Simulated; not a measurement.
A plane-wave DFT run (scalar-relativistic PAW potentials unless the input names others): input and command.

```yaml
crystal:
  lattice:
    - [3.7483129042, 0.0575251537, -0.0715416298]
    - [-1.8243382076, 3.1598378658, 0.1430895565]
    - [-0.0940193047, 0.1628557682, 5.3365417894]
  atoms:
    - { symbol: H, position: [0.2925619221, 0.650920993, 0.1722876791] }
    - { symbol: H, position: [0.7074380779, 0.3583590608, 0.6722876791] }
    - { symbol: H, position: [0.6693209952, 0.3300204657, 0.8277123209] }
    - { symbol: H, position: [0.3306790048, 0.6606994805, 0.3277123209] }
basis:
  ecutwfc: 420
kpoints:
  mp_grid: { grid: [9, 9, 6] }
hamiltonian:
  xc: pbesol
scf:
  occupations: { method: gaussian, width: 0.02 }
  max_iter: 50
output:
  forces: true
  eigenvalues: true
  stress: true
accuracy: [1, 2]
```

```bash
dft run input.yaml --threads 1 --pin off --max-ram 1331MiB --backend cpu --events-out ev --progress --plain --runs-dir out
```

Problem. Will this input run?

Solution. The program refuses it, because of a value of the wrong type (accuracy: not typed → [1, 2]). Without that key it is accepted.

Abridged log:
```
Error: YAML parse error: error: line 24 column 11: expected string scalar
  --> <input>:24:11
   |
22 |   eigenvalues: true
23 |   stress: true
24 | accuracy: [1, 2]
   |           ^ expected string scalar
```